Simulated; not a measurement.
# CaZn2P2O8 — Zn-67 nuclear quadrupole resonance

Cell: a computed structure from the Materials Project (it need not be an observed phase).

Space group P-1 (No. 2); a = 5.0426, b = 8.5375, c = 9.0880 Å, α = 113.48°, β = 102.21°, γ = 94.10°.

```
site  Wyckoff  site symmetry       x       y       z
  Ca       2i              1  0.7751  0.2675  0.9475
 Zn3       2i              1  0.6174  0.3899  0.5887
 Zn5       2i              1  0.8425  0.0833  0.2881
  P7       2i              1  0.8903  0.7192  0.3025
  P9       2i              1  0.3205  0.2087  0.1824
 O11       2i              1  0.0398  0.4389  0.8323
 O13       2i              1  0.4418  0.0522  0.1996
 O15       2i              1  0.0611  0.7275  0.4744
 O17       2i              1  0.9963  0.1176  0.7154
 O19       2i              1  0.4327  0.3672  0.3584
 O21       2i              1  0.6080  0.7433  0.9502
 O23       2i              1  0.4210  0.2883  0.7048
 O25       2i              1  0.9994  0.8294  0.8519
```

One atom of each set is listed.

All values are calculated (DFT, PBE, plane waves and PAW, scalar-relativistic, 420 eV cutoff, Γ-centred 4×3×3 k-points, Fermi–Dirac smearing 0.02 eV), not measured.

Zn-67: I = 5/2, Q = 122.0 mb (year-2017 value). Static lattice, zero field.

(1) At which frequencies do the Zn-67 NQR lines lie?

Answers

(1) For I = 5/2 and η = 0 the lines are 3|C_Q|/20 and twice that; η pulls their ratio below 2. At large η the states mix, and weaker lines appear at sums of the main ones; lines under 5 % of the strongest are left out.

| site | atoms | V_zz (10²¹ V/m²) | C_Q (MHz) | η | line frequencies (MHz) |
| --- | --- | --- | --- | --- | --- |
| Zn3 | 2 | 5.81 | 17.1 | 0.04 | 2.58, 5.14 |
| Zn5 | 2 | 2.51 | 7.40 | 1.00 | 1.95, 1.96, 3.91 |

Hardware: 1 thread of Arm Neoverse V2 (aarch64; 32 cores open to the job, memory cap 2.5 GiB, no GPU), a shared host with a load of 0.7 a core. Wall time 2 min, CPU time 2 min, peak memory 0.98 GiB.
